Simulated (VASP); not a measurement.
# K2Te (Fm-3m) in VASP: notebook

Runs on K2Te. Level: PBE. Tasks: single point, relaxation of cell and atoms.

Everything below comes from runs of VASP 6.6.1. Logs are shortened: lines on timing, memory, paths and dates and some standing lists are left out, and cuts for length are marked.

**1. Starting point**

Symmetry: Fm-3m, No. 225, cubic system. The conventional cell has a = 8.230 Å, b = 8.230 Å, c = 8.230 Å, α = 90.00°, β = 90.00°, γ = 90.00°. Around K (site symmetry -43m) lie 4 Te at 3.56 Å. Te (site symmetry m-3m) has 8 K at 3.56 Å as nearest neighbours.

**2. Single point, PBE**

File INCAR:

```
SYSTEM = K2Te
PREC = Accurate
ENCUT = 520
EDIFF = 1E-6
ISMEAR = 0
SIGMA = 0.02
LREAL = .FALSE.
LASPH = .TRUE.
NELM = 100
ALGO = Normal
ISIF = 2
LWAVE = .FALSE.
LCHARG = .TRUE.
GGA = PE
LELF = .TRUE.
LVHAR = .TRUE.
NBANDS = 19
```

File KPOINTS:

```
Automatic mesh
0
G
  6 6 6
  0 0 0
```

File POSCAR:

```
K2Te
1.0
    0.0000000000      4.1149132952      4.1149132952
    4.1149132952      0.0000000000      4.1149132952
    4.1149132952      4.1149132952      0.0000000000
K Te
2 1
Direct
    0.2500000000      0.2500000000      0.2500000000
    0.7500000000      0.7500000000      0.7500000000
    0.0000000000      0.0000000000      0.0000000000
```

Potentials or basis: VASP PAW PBE potentials, release 64 (K_sv, Te).

Launch:

```sh
> cat potpaw_PBE.64/K_sv/POTCAR potpaw_PBE.64/Te/POTCAR > POTCAR
> mpirun -np 1 vasp_std > vasp.out
```

OUTCAR:

```text
SYSTEM = K2Te
   PREC = Accurate
   ENCUT = 520
   EDIFF = 1E-6
   ISMEAR = 0
   LREAL = .FALSE.
   LASPH = .TRUE.
   NELM = 100
   ISIF = 2
   GGA = PE

 ion  position               nearest neighbor table
   1  0.250  0.250  0.250-   3 3.56   3 3.56   3 3.56   3 3.56
   2  0.750  0.750  0.750-   3 3.56   3 3.56   3 3.56   3 3.56
   3  0.000  0.000  0.000-   2 3.56   2 3.56   2 3.56   1 3.56   1 3.56   1 3.56   2 3.56   1 3.56

  LATTYP: Found a face centered cubic cell.
 ALAT       =     8.2298265904

  Lattice vectors:

 A1 = (   0.0000000000,   4.1149132952,   4.1149132952)
 A2 = (   4.1149132952,   0.0000000000,   4.1149132952)
 A3 = (   4.1149132952,   4.1149132952,   0.0000000000)

Analysis of symmetry for initial positions (statically):
=====================================================================
 Subroutine PRICEL returns:
 Original cell was already a primitive cell.

 Routine SETGRP: Setting up the symmetry group for a
 face centered cubic supercell.

 Subroutine GETGRP returns: Found 48 space group operations
 (whereof 48 operations were pure point group operations)
 out of a pool of 48 trial point group operations.

The static configuration has the point symmetry O_h .

Analysis of symmetry for dynamics (positions and initial velocities):
=====================================================================
 Subroutine PRICEL returns:
 Original cell was already a primitive cell.

 Routine SETGRP: Setting up the symmetry group for a
 face centered cubic supercell.

 Subroutine GETGRP returns: Found 48 space group operations
 (whereof 48 operations were pure point group operations)
 out of a pool of 48 trial point group operations.

The dynamic configuration has the point symmetry O_h .

 Subroutine INISYM returns: Found 48 space group operations
 (whereof 48 operations are pure point group operations),
 and found     1 'primitive' translations

----------------------------------------------------------------------------------------

                                     Primitive cell

  volume of cell :     139.3516

  direct lattice vectors                    reciprocal lattice vectors
     0.000000000  4.114913295  4.114913295    -0.121509243  0.121509243  0.121509243
     4.114913295  0.000000000  4.114913295     0.121509243 -0.121509243  0.121509243
     4.114913295  4.114913295  0.000000000     0.121509243  0.121509243 -0.121509243

  length of vectors
     5.819366190  5.819366190  5.819366190     0.210460183  0.210460183  0.210460183
[... 74 lines left out ...]
   EDIFF  = 0.1E-05   stopping-criterion for ELM
   LREAL  =      F    real-space projection
   EDIFFG = 0.1E-04   stopping-criterion for IOM
   NSW    =      0    number of steps for IOM
   IBRION =     -1    ionic relax: 0-MD 1-quasi-New 2-CG
   NFREE  =      0    steps in history (QN), initial steepest desc. (CG)
   ISIF   =      2    stress and relaxation
   ISYM   =      2    0-nonsym 1-usesym 2-fastsym
   POTIM  = 0.5000    time-step for ionic-motion
   TEBEG  =    0.0;   TEEND  =   0.0 temperature during run
   PSTRESS=    0.0 pullay stress
   NELECT =      24.0000    total number of electrons
   NUPDOWN=      -1.0000    fix difference up-down
   EMIN   =  10.00;   EMAX   =-10.00  energy-range for DOS
   EFERMI =   0.00;   METHOD = LEGACY
   ISMEAR =     0;   SIGMA  =   0.02  broadening in eV -4-tet -1-fermi 0-gaus
   EFERMI_NEDOS =   21; number of points for ismear=-14 and -15
   IALGO  =     38    algorithm
   IMIX   =      4    mixing-type and parameters
     AMIX     =   0.40;   BMIX     =  1.00
     AMIX_MAG =   1.60;   BMIX_MAG =  1.00
  volume/ion in A,a.u.               =      46.45       313.46
  Fermi-wavevector in a.u.,A,eV,Ry     =   0.910838  1.721235 11.287749  0.829626
  Thomas-Fermi vector in A             =   2.035047
   LORBIT       =      0    0 simple, 1 ext, 2 COOP (PROOUT), +10 PAW based schemes
   GGA     = PE    functional components
   LHFCALC =     F    Hartree Fock is set to
   AEXX    =    0.0000 exact exchange contribution
   IVDW    =     0    specifies the selected vdW correction
   LEPSILON=     F    determine dielectric tensor
   LRPA    =     F    only Hartree local field effects (RPA)
 non-spin polarized calculation
 Gauss-broadening in eV      SIGMA  =   0.02
  energy-cutoff  :      520.00
  volume of cell :      139.35
 maximum number of plane-waves:      3812
 NGX is ok and might be reduce to    48
   NGX = 21   NGY = 21   NGZ = 21

 number of electron      24.0000001 magnetization

 Free energy of the ion-electron system (eV)
  ---------------------------------------------------
  ext. energy  EPLUGINS =         0.00000000
  ---------------------------------------------------
  free energy    TOTEN  =        -8.33556060 eV

  energy without entropy =       -8.33556060  energy(sigma->0) =       -8.33556060

 E-fermi :  -0.1000     XC(G=0):  -6.7540

 val. band max:       -0.2492499378   @ k =   0.5000   0.0000   0.0000
 cond. band min:       1.8883583245   @ k =   0.0000   0.0000   0.0000
 fundamental gap:      2.1376082623
 Fermi energy:        -0.0999655115

 k-point     1 :       0.0000    0.0000    0.0000
  band No.  band energies     occupation
      1     -29.8535      2.00000
      2     -29.8303      2.00000
      3     -13.3949      2.00000
      4     -13.3949      2.00000
      5     -13.3949      2.00000
      6     -13.2971      2.00000
[... 329 lines left out ...]
      6     -13.3168      2.00000
[... 11 lines left out ...]
     18       6.3225      0.00000
     19       6.7497      0.00000

------------------------ aborting loop because EDIFF is reached ----------------------------------------

  FORCE on cell =-STRESS in cart. coord.  units (eV):
  Direction    XX          YY          ZZ          XY          YZ          ZX
  --------------------------------------------------------------------------------------
  -------------------------------------------------------------------------------------
  Total        0.0249210      0.0249210      0.0249210      0.0000000     -0.0000000      0.0000000
  in kB        0.2865259      0.2865259      0.2865259      0.0000000     -0.0000000      0.0000000
  external PRESSURE =       0.2865259 kB  Pullay stress =       0.0000000 kB

 VOLUME and BASIS-vectors are now :
 -----------------------------------------------------------------------------
  energy-cutoff  :      520.00
  volume of cell :      139.35
      direct lattice vectors                 reciprocal lattice vectors
     0.000000000  4.114913295  4.114913295    -0.121509243  0.121509243  0.121509243
     4.114913295  0.000000000  4.114913295     0.121509243 -0.121509243  0.121509243
     4.114913295  4.114913295  0.000000000     0.121509243  0.121509243 -0.121509243

 POSITION                                       TOTAL-FORCE (eV/Angst)
 -----------------------------------------------------------------------------------
      2.05746      2.05746      2.05746        -0.000000     -0.000000     -0.000000
      6.17237      6.17237      6.17237         0.000000      0.000000      0.000000
      0.00000      0.00000      0.00000        -0.000000      0.000000     -0.000000
 -----------------------------------------------------------------------------------
    total drift:                               -0.000000     -0.000000      0.000000

  FREE ENERGIE OF THE ION-ELECTRON SYSTEM (eV)
  ---------------------------------------------------
  free  energy   TOTEN  =        -8.3355606021 eV

  energy  without entropy=       -8.3355606021  energy(sigma->0) =       -8.33556060
```

stdout:

```text
POSCAR found type information on POSCAR K Te
 POSCAR found :  2 types and       3 ions
 scaLAPACK will be used
 LDA part: xc-table for (Slater+PW92), standard interpolation
 POSCAR, INCAR and KPOINTS ok, starting setup
 FFT: planning ... GRIDC
 FFT: planning ... GRID_SOFT
 FFT: planning ... GRID
 WAVECAR not read
 entering main loop
```

Wall time 29 s (1 thread of Intel Xeon 6975P-C (Granite Rapids), shared host); peak memory 0.31 GiB.

What came out:

```
Free energy            : -8.3356 eV
Pressure               : 0.0 GPa
Band gap on the k mesh : 2.14 eV, indirect (least direct gap 2.18 eV)
```

Caveat: spin-orbit coupling is left out, which moves the levels of the heavy elements. PBE gaps usually lie below the measured ones, often by a third to a half.

**3. Relaxation of cell and atoms, PBE**

This run uses another cell than the first one, of 45.15 Å³/atom, 0.972 times its volume.

File INCAR:

```
  PREC = Accurate
  ENCUT = 600
  EDIFF = 1E-6
  ISMEAR = 0
  SIGMA = 0.02
  LREAL = F
  LASPH = T
  NELM = 100
  ALGO = Normal
  ISIF = 3
  LWAVE = F
  LCHARG = F
  GGA = PE
  IBRION = 2
  NSW = 100
  EDIFFG = -0.005
```

File KPOINTS:

```
Automatic mesh
0
Gamma
  6 6 6
```

File POSCAR:

```
K2Te
1.0
    0.0000000000      4.0760000000      4.0760000000
    4.0760000000      0.0000000000      4.0760000000
    4.0760000000      4.0760000000      0.0000000000
K Te
2 1
Direct
    0.2500000000      0.2500000000      0.2500000000
    0.7500000000      0.7500000000      0.7500000000
    0.0000000000      0.0000000000      0.0000000000
```

Potentials or basis: VASP PAW PBE potentials, release 64 (K_sv, Te).

Launch:

```sh
> cat potpaw_PBE.64/K_sv/POTCAR potpaw_PBE.64/Te/POTCAR > POTCAR
> mpirun -np 1 vasp_std > vasp.out
```

It took 79 s on 1 thread of Intel Xeon 6975P-C (Granite Rapids), shared host; peak memory 0.35 GiB.

It converged, with:

- Free energy: -8.3357 eV
- Relaxed volume: 46.60 Å³/atom
- Relaxed cell: a = 5.826 Å, b = 5.826 Å, c = 5.826 Å, α = 60.00°, β = 60.00°, γ = 60.00°
- Space group after relaxing (to 0.05 Å): Fm-3m (No. 225)
- Energy gained by relaxing: 1.9 meV/atom
- Ionic steps: 4
- Pressure after relaxing: 0.0 GPa
- Band gap on the k mesh: 2.13 eV, indirect (least direct gap 2.18 eV)

Step by step:
```csv
step,energy change (eV),largest force (eV/Å),pressure (GPa),volume (Å³)
1,0.0000,0.0000,0.44,135.44
2,-0.0048,0.0000,0.18,137.90
3,-0.0058,0.0000,-0.03,140.07
4,-0.0058,0.0000,0.00,139.80
```

Final structure:
```yaml
crystal:
  lattice:
    - [0.00000, 4.11933, 4.11933]
    - [4.11933, 0.00000, 4.11933]
    - [4.11933, 4.11933, 0.00000]
  atoms:
    - { symbol: K, position: [0.25000, 0.25000, 0.25000] }
    - { symbol: K, position: [0.75000, 0.75000, 0.75000] }
    - { symbol: Te, position: [0.00000, 0.00000, 0.00000] }
```

Levels at points of the mesh, in eV from the valence-band top:
| k point | band 10 | band 11 | band 12 | band 13 | band 14 | band 15 |
| --- | --- | --- | --- | --- | --- | --- |
| (0.00, 0.00, 0.00) | -0.05 | -0.05 | -0.05 | 2.13 | 4.97 | 4.97 |
| (0.50, 0.00, 0.00) | -0.70 | 0.00 | 0.00 | 3.89 | 4.61 | 4.96 |
| (0.50, 0.50, 0.00) | -0.76 | -0.03 | -0.03 | 3.14 | 4.26 | 5.99 |

Caveat: spin-orbit coupling is left out, which moves the levels of the heavy elements.

(Part 1 of 2 ends here.)
